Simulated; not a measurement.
# Co3Mo: the cost of one run

Method: DFT PBE, PAW, plane waves, scalar-relativistic.

## (1) Starting point

Symmetry: P6_3/mmc, No. 194, hexagonal system. The conventional cell has a = 5.125 Å, b = 5.125 Å, c = 4.112 Å, α = 90.00°, β = 90.00°, γ = 120.00°. Mo (site symmetry -6m2) has 12 Co at 2.55 to 2.56 Å as nearest neighbours. Around Co (site symmetry mm2) lie 8 Co at 2.50 to 2.62 Å and 4 Mo at 2.55 to 2.56 Å.

As a file:

```
Mo Co
1.0
     5.12450    0.00000    0.00000
    -2.56225    4.43795    0.00000
     0.00000    0.00000    4.11250
Mo Co
2 6
Direct
  0.33333 0.66667 0.25000
  0.66667 0.33333 0.75000
  0.83730 0.67460 0.25000
  0.16270 0.83730 0.75000
  0.32540 0.16270 0.25000
  0.16270 0.32540 0.75000
  0.83730 0.16270 0.25000
  0.67460 0.83730 0.75000
```

In tables a label like Co8 counts atoms in the order of input.yaml; a structure file may count by element.

First come: parallel moments, plain SCF; opposed moments ++-+--+-, plain SCF; no spin polarisation; spin on, no moments given (the program may seed its own), plain SCF; opposed moments ++------, plain SCF. Further starts follow from what these give.

“Plain SCF” means no search for lower states. 

The total moment includes the space between the atomic spheres.

## (2) Parallel moments, plain SCF

File input.yaml:

```yaml
crystal:
  lattice:
    - [5.12450122, 0.0, 0.0]
    - [-2.56225061, 4.43794824, 0.0]
    - [0.0, 0.0, 4.1125]
  atoms:
    - { symbol: Mo, position: [0.33333333, 0.66666667, 0.25], spin: 2.0 }
    - { symbol: Mo, position: [0.66666667, 0.33333333, 0.75], spin: 2.0 }
    - { symbol: Co, position: [0.8373, 0.6746, 0.25], spin: 3.0 }
    - { symbol: Co, position: [0.1627, 0.8373, 0.75], spin: 3.0 }
    - { symbol: Co, position: [0.3254, 0.1627, 0.25], spin: 3.0 }
    - { symbol: Co, position: [0.1627, 0.3254, 0.75], spin: 3.0 }
    - { symbol: Co, position: [0.8373, 0.1627, 0.25], spin: 3.0 }
    - { symbol: Co, position: [0.6746, 0.8373, 0.75], spin: 3.0 }
magnetization:
  spin_polarized: true
hamiltonian:
  xc: pbe
  pseudopotentials: { kind: paw }
basis:
  ecutwfc: 420
kpoints:
  mp_grid: { grid: [5, 5, 5] }
scf:
  occupations: { method: fermi_dirac, width: 0.1 }
  lower_state_search: "off"
output:
  forces: true
  stress: true
```

What time and memory should one allow on 2 threads of an Arm CPU, shared host?

About 17 s, with a peak of 0.52 GiB.
